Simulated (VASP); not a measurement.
# HCl (Fmmm) in VASP: a series of runs

One crystal, HCl, is run at these levels: LDA; tasks: single point.

All numbers are computed with VASP 6.6.1; they aren't measurements. Logs are shortened: lines on timing, memory, paths and dates and some standing lists are left out, and cuts for length are marked.

## 1. The crystal as given

It takes space group Fmmm (No. 69, orthorhombic). Conventional cell: a = 5.030 Å, b = 5.350 Å, c = 5.710 Å, α = 90.00°, β = 90.00°, γ = 90.00°. Cl (site symmetry mmm) is surrounded by 6 H at 2.52 to 2.85 Å. H (site symmetry mmm) is surrounded by 6 Cl at 2.52 to 2.85 Å.

## 2. Single point, LDA

INCAR reads:

```
SYSTEM = HCl
PREC = Low ; ENCUT = 520
EDIFF = 1E-6 ; ISMEAR = 0
SIGMA = 0.05 ; LREAL = .FALSE.
LASPH = .TRUE. ; NELM = 100
ALGO = Normal ; ISIF = 2
LWAVE = .FALSE. ; LCHARG = .FALSE.
GGA = CA ; NBANDS = 11
ADDGRID = .FALSE.
```

KPOINTS reads:

```
regular mesh
0
G
  11 11 11
  0 0 0
```

POSCAR reads:

```
HCl
1.0
    0.0000000000      2.6750000000      2.8550000000
    2.5150000000      0.0000000000      2.8550000000
    2.5150000000      2.6750000000      0.0000000000
Cl H
1 1
Direct
    0.5000000000      0.5000000000      0.5000000000
    0.0000000000      0.0000000000      0.0000000000
```

Potentials or basis: VASP PAW LDA potentials, release 64 (Cl, H).

Run with:

```sh
> cat potpaw_LDA.64/Cl/POTCAR potpaw_LDA.64/H/POTCAR > POTCAR
> mpirun -np 1 vasp_std > vasp.out
```

OUTCAR:

```text
SYSTEM = HCl
   PREC = Low
   ENCUT = 520
   EDIFF = 1E-6
   ISMEAR = 0
   LREAL = .FALSE.
   LASPH = .TRUE.
   NELM = 100
   ISIF = 2
   GGA = CA

 Found    216 irreducible k-points:

 Following reciprocal coordinates:
            Coordinates               Weight
  0.000000  0.000000  0.000000      1.000000
  0.090909 -0.000000  0.000000      8.000000
  0.181818  0.000000  0.000000      8.000000
  0.272727 -0.000000  0.000000      8.000000
  0.363636  0.000000  0.000000      8.000000
  0.454545 -0.000000  0.000000      8.000000
   k-points           NKPTS =    216   k-points in BZ     NKDIM =    216   number of bands    NBANDS=     11
   number of dos      NEDOS =    301   number of ions     NIONS =      2
   total plane-waves  NPLWV =  11520
   dimension x,y,z NGX =    24 NGY =   24 NGZ =   20
   dimension x,y,z NGXF=    24 NGYF=   24 NGZF=   20
   ions per type =               1   1
   NGX,Y,Z   is equivalent  to a cutoff of  10.20, 10.49,  9.06 a.u.
   NGXF,Y,Z  is equivalent  to a cutoff of  10.20, 10.49,  9.06 a.u.
 SYSTEM =  HCl
   PREC   = low       normal or accurate (medium, high low for compatibility)
   ISTART =      0    job   : 0-new  1-cont  2-samecut
   ICHARG =      2    charge: 1-file 2-atom 10-const
   ISPIN  =      1    spin polarized calculation?
   LNONCOLLINEAR =      F non collinear calculations
   LSORBIT =      F    spin-orbit coupling
   LASPH  =      T    aspherical Exc in radial PAW
   ENCUT  =  520.0 eV  38.22 Ry    6.18 a.u.   7.27  7.07  6.83*2*pi/ulx,y,z
   NELM   =    100;   NELMIN=  2; NELMDL= -5     # of ELM steps
   EDIFF  = 0.1E-05   stopping-criterion for ELM
   LREAL  =      F    real-space projection
   EDIFFG = 0.1E-04   stopping-criterion for IOM
   NSW    =      0    number of steps for IOM
   IBRION =     -1    ionic relax: 0-MD 1-quasi-New 2-CG
   NFREE  =      0    steps in history (QN), initial steepest desc. (CG)
   ISIF   =      2    stress and relaxation
   ISYM   =      2    0-nonsym 1-usesym 2-fastsym
   POTIM  = 0.5000    time-step for ionic-motion
   TEBEG  =    0.0;   TEEND  =   0.0 temperature during run
   PSTRESS=    0.0 pullay stress
   NELECT =       8.0000    total number of electrons
   NUPDOWN=      -1.0000    fix difference up-down
   EMIN   =  10.00;   EMAX   =-10.00  energy-range for DOS
   EFERMI =   0.00;   METHOD = LEGACY
   ISMEAR =     0;   SIGMA  =   0.05  broadening in eV -4-tet -1-fermi 0-gaus
   EFERMI_NEDOS =   21; number of points for ismear=-14 and -15
   IALGO  =     38    algorithm
   IMIX   =      4    mixing-type and parameters
     AMIX     =   0.40;   BMIX     =  1.00
     AMIX_MAG =   1.60;   BMIX_MAG =  1.00
  volume/ion in A,a.u.               =      19.21       129.62
  Fermi-wavevector in a.u.,A,eV,Ry     =   0.970373  1.833740 12.811579  0.941624
  Thomas-Fermi vector in A             =   2.100503
   LORBIT       =      0    0 simple, 1 ext, 2 COOP (PROOUT), +10 PAW based schemes
   GGA     = CA    functional components
   LHFCALC =     F    Hartree Fock is set to
   AEXX    =    0.0000 exact exchange contribution
   IVDW    =     0    specifies the selected vdW correction
   LEPSILON=     F    determine dielectric tensor
   LRPA    =     F    only Hartree local field effects (RPA)
 non-spin polarized calculation
 Gauss-broadening in eV      SIGMA  =   0.05
  energy-cutoff  :      520.00
  volume of cell :       38.41
 maximum number of plane-waves:      1050
   NGX = 15   NGY = 15   NGZ = 13

 number of electron       8.0000185 magnetization

 Free energy of the ion-electron system (eV)
  ---------------------------------------------------
  ext. energy  EPLUGINS =         0.00000000
  ---------------------------------------------------
  free energy    TOTEN  =        -3.76009322 eV

  energy without entropy =       -3.75965442  energy(sigma->0) =       -3.75987382

 E-fermi :  -1.9312     XC(G=0):  -8.2948

 val. band max:       -1.9453474833   @ k =   0.0909   0.0000   0.0909
 cond. band min:      -1.9298226860   @ k =   0.4545   0.4545   0.0000
 fundamental gap:      0.0155247973
 Fermi energy:        -1.9312098884

 k-point     1 :       0.0000    0.0000    0.0000
  band No.  band energies     occupation
      1     -15.1328      2.00000
      2      -2.1333      2.00000
      3      -1.9921      1.91513
      4      -1.9513      1.43070
      5      -1.9024      0.41450
      6       9.2774      0.00000
      7      10.1167      0.00000
      8      10.6435      0.00000
      9      11.0996      0.00000
     10      12.6321      0.00000
     11      13.6796      0.00000

 k-point     2 :       0.0909   -0.0000    0.0000
  band No.  band energies     occupation
      1     -15.0974      2.00000
      2      -2.8837      2.00000
      3      -2.0436      1.99852
      4      -1.9490      1.38604
      5      -1.1827      0.00000
      6       9.0222      0.00000
      7      10.0665      0.00000
      8      10.5097      0.00000
      9      11.0530      0.00000
     10      12.1204      0.00000
     11      13.3378      0.00000

 k-point     3 :       0.1818    0.0000    0.0000
  band No.  band energies     occupation
      1     -15.0000      2.00000
      2      -3.7185      2.00000
      3      -2.0666      1.99987
      4      -2.0272      1.99340
      5      -0.4594      0.00000
      6       8.1154      0.00000
      7       9.9714      0.00000
      8      10.3749      0.00000
      9      11.1040      0.00000
     10      12.0315      0.00000
     11      12.5594      0.00000

 k-point     4 :       0.2727   -0.0000    0.0000
  band No.  band energies     occupation
      1     -14.8663      2.00000
      2      -4.4529      2.00000
      3      -2.1372      2.00000
      4      -2.0843      1.99999
      5       0.1297      0.00000
      6       7.0861      0.00000
      7       9.4842      0.00000
      8      10.5162      0.00000
      9      10.8746      0.00000
     10      12.8244      0.00000
     11      12.8931      0.00000

 k-point     5 :       0.3636    0.0000    0.0000
  band No.  band energies     occupation
      1     -14.7366      2.00000
      2      -5.0061      2.00000
      3      -2.2258      2.00000
      4      -2.1086      2.00000
      5       0.5566      0.00000
      6       6.2883      0.00000
      7       9.0058      0.00000
      8      10.0224      0.00000
      9      11.5559      0.00000
     10      13.7921      0.00000
     11      14.1182      0.00000

 k-point     6 :       0.4545   -0.0000    0.0000
  band No.  band energies     occupation
      1     -14.6560      2.00000
      2      -5.3054      2.00000
      3      -2.2778      2.00000
      4      -2.1220      2.00000
      5       0.7881      0.00000
      6       5.8526      0.00000
      7       8.7475      0.00000
      8       9.7157      0.00000
      9      12.2699      0.00000
     10      14.6741      0.00000
     11      15.4295      0.00000

 [... further k-points ...]

------------------------ aborting loop because EDIFF is reached ----------------------------------------

  FORCE on cell =-STRESS in cart. coord.  units (eV):
  Direction    XX          YY          ZZ          XY          YZ          ZX
  --------------------------------------------------------------------------------------
  -------------------------------------------------------------------------------------
  Total       -4.1071555     -2.7069523     -1.7781129      0.0000000      0.0000000      0.0000000
  in kB     -171.2986117   -112.8998333    -74.1603938      0.0000000      0.0000000      0.0000000
  external PRESSURE =    -119.4529463 kB  Pullay stress =       0.0000000 kB

 VOLUME and BASIS-vectors are now :
 -----------------------------------------------------------------------------
  energy-cutoff  :      520.00
  volume of cell :       38.41
      direct lattice vectors                 reciprocal lattice vectors
     0.000000000  2.675000000  2.855000000    -0.198807157  0.186915888  0.175131349
     2.515000000  0.000000000  2.855000000     0.198807157 -0.186915888  0.175131349
     2.515000000  2.675000000  0.000000000     0.198807157  0.186915888 -0.175131349

 POSITION                                       TOTAL-FORCE (eV/Angst)
 -----------------------------------------------------------------------------------
      2.51500      2.67500      2.85500        -0.000000      0.000000      0.000000
      0.00000      0.00000      0.00000         0.000000     -0.000000      0.000000
 -----------------------------------------------------------------------------------
    total drift:                                0.000000      0.000000      0.000000

  FREE ENERGIE OF THE ION-ELECTRON SYSTEM (eV)
  ---------------------------------------------------
  free  energy   TOTEN  =        -3.7600932248 eV

  energy  without entropy=       -3.7596544242  energy(sigma->0) =       -3.75987382
```

stdout:

```text
POSCAR found type information on POSCAR ClH
 POSCAR found :  2 types and       2 ions
 scaLAPACK will be used
 LDA part: xc-table for (Slater(with rela. corr.)+CA(PZ))
 , standard interpolation
 POSCAR, INCAR and KPOINTS ok, starting setup
 FFT: planning ... GRIDC
 FFT: planning ... GRID_SOFT
 FFT: planning ... GRID
 WAVECAR not read
 entering main loop
```

It took 33 s on 1 thread of Intel Xeon Platinum 8559C (Emerald Rapids), shared host; peak memory 0.17 GiB.

The run converged, but some of its settings lie outside the range that counts as converged, so its numbers aren't taken as properties of the crystal.

What came out:

```yaml
Free_energy: -3.7601 eV
Pressure: -11.9 GPa
Band_gap_on_the_k_mesh: none (metal or under the smearing width)
```

## 3. Single point, LDA

Edit INCAR of step 2 so:

```diff
@@ -1,3 +1,3 @@
 SYSTEM = HCl
-PREC = Low ; ENCUT = 520
+PREC = Normal ; ENCUT = 520
 EDIFF = 1E-6 ; ISMEAR = 0
```

KPOINTS is that of step 2.

POSCAR is that of step 2.

Potentials or basis: VASP PAW LDA potentials, release 64 (Cl, H).

Run with:

```sh
> cat potpaw_LDA.64/Cl/POTCAR potpaw_LDA.64/H/POTCAR > POTCAR
> mpirun -np 1 vasp_std > vasp.out
```

Run time: 34 s. Hardware: 1 thread of Intel Xeon Platinum 8559C (Emerald Rapids), shared host; peak memory 0.18 GiB.

These settings aren't checked as converged: the numbers below hold their error.

Results:

| Quantity | Value |
| --- | --- |
| Free energy | -3.7604 eV |
| Pressure | -11.9 GPa |
| Band gap on the k mesh | none (metal or under the smearing width) |

## 4. Single point, LDA

INCAR reads:

```
SYSTEM = HCl
PREC = Accurate ; ENCUT = 520
EDIFF = 1E-6 ; ISMEAR = 0
SIGMA = 0.05 ; LREAL = Auto
LASPH = .TRUE. ; NELM = 100
ALGO = Normal ; ISIF = 2
LWAVE = .FALSE. ; LCHARG = .FALSE.
GGA = CA ; NBANDS = 11
ADDGRID = .FALSE.
```

KPOINTS is that of step 3.

POSCAR is that of step 3.

Run with:

```sh
> cat potpaw_LDA.64/Cl/POTCAR potpaw_LDA.64/H/POTCAR > POTCAR
> mpirun -np 1 vasp_std > vasp.out
```

Run time: 2 min. Hardware: 1 thread of Intel Xeon Platinum 8559C (Emerald Rapids), shared host; peak memory 0.17 GiB.

These settings aren't checked as converged: the numbers below hold their error.

Results:

* Free energy: -3.7606 eV
* Pressure: -11.9 GPa
* Band gap on the k mesh: none (metal or under the smearing width)

## 5. Single point, LDA

INCAR reads:

```
SYSTEM = HCl
PREC = Accurate ; ENCUT = 520
EDIFF = 1E-4 ; ISMEAR = 0
SIGMA = 0.05 ; LREAL = .FALSE.
LASPH = .TRUE. ; NELM = 100
ALGO = Normal ; ISIF = 2
LWAVE = .FALSE. ; LCHARG = .FALSE.
GGA = CA ; NBANDS = 11
ADDGRID = .FALSE.
```

KPOINTS is that of step 4.

POSCAR is that of step 4.

Run with:

```sh
> cat potpaw_LDA.64/Cl/POTCAR potpaw_LDA.64/H/POTCAR > POTCAR
> mpirun -np 1 vasp_std > vasp.out
```

It took 47 s on 1 thread of Intel Xeon Platinum 8559C (Emerald Rapids), shared host; peak memory 0.19 GiB.

The run converged, but some of its settings lie outside the range that counts as converged, so its numbers aren't taken as properties of the crystal.

Results:

```
Free energy            : -3.7604 eV
Pressure               : -11.8 GPa
Band gap on the k mesh : none (metal or under the smearing width)
```

## 6. For comparison

An earlier run on the cell as given: functional PBE; potentials or basis VASP PAW PBE potentials, release 64 (Cl, H); cutoff 520 eV; k mesh 9 × 9 × 9; occupations fermi-dirac, width 0.05 eV; no spin polarisation.

- Pressure: -9.3 GPa
- Band gap on the k mesh: none (metal or under the smearing width)
